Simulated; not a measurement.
# WN (P-6m2), axial (c/a) deformation path

The calculation used DFT LDA, scalar-relativistic, plane waves, PAW. Cutoff 420 eV, Γ-centred 21×21×18 k-points, Gaussian smearing of 0.15 eV. Spin–orbit coupling is left out, which can shift energies with elements as heavy as these. No spin polarisation. Energies are free energies at this smearing, counted from the undisturbed cell; pressure is positive in compression.

Reference structure (as given, not relaxed at this level; it stands at -12.4 GPa, and it needn't be the usual structure):

```
W N
1.0
     2.89000    0.00000    0.00000
    -1.44500    2.50281    0.00000
     0.00000    0.00000    2.83000
W N
1 1
Direct
  0.33333 0.66667 0.50000
  0.00000 0.00000 0.00000
```

At fixed volume and fractional coordinates, lengths along (0.000, 0.000, 1.000) are scaled against those across it; ρ is that ratio over its starting value. The cell is metallic on the mesh throughout. At -12 GPa the given cell is far from its own equilibrium, so these figures belong to a strongly strained crystal.

| ρ | ΔE (meV/atom) |
| --- | --- |
| 0.800 | 603.8 |
| 0.850 | 320.2 |
| 0.920 | 100.9 |
| 0.960 | 33.6 |
| 1.000 | 0.0 |
| 1.050 | -2.4 |
| 1.100 | 33.8 |
| 1.200 | 212.1 |

Cost: 8 of the runs behind this (LDA single point; inputs of 2 atoms) needed 13 to 15 s of wall time each (median 14 s), on one thread (processor not recorded). The program was a development build.
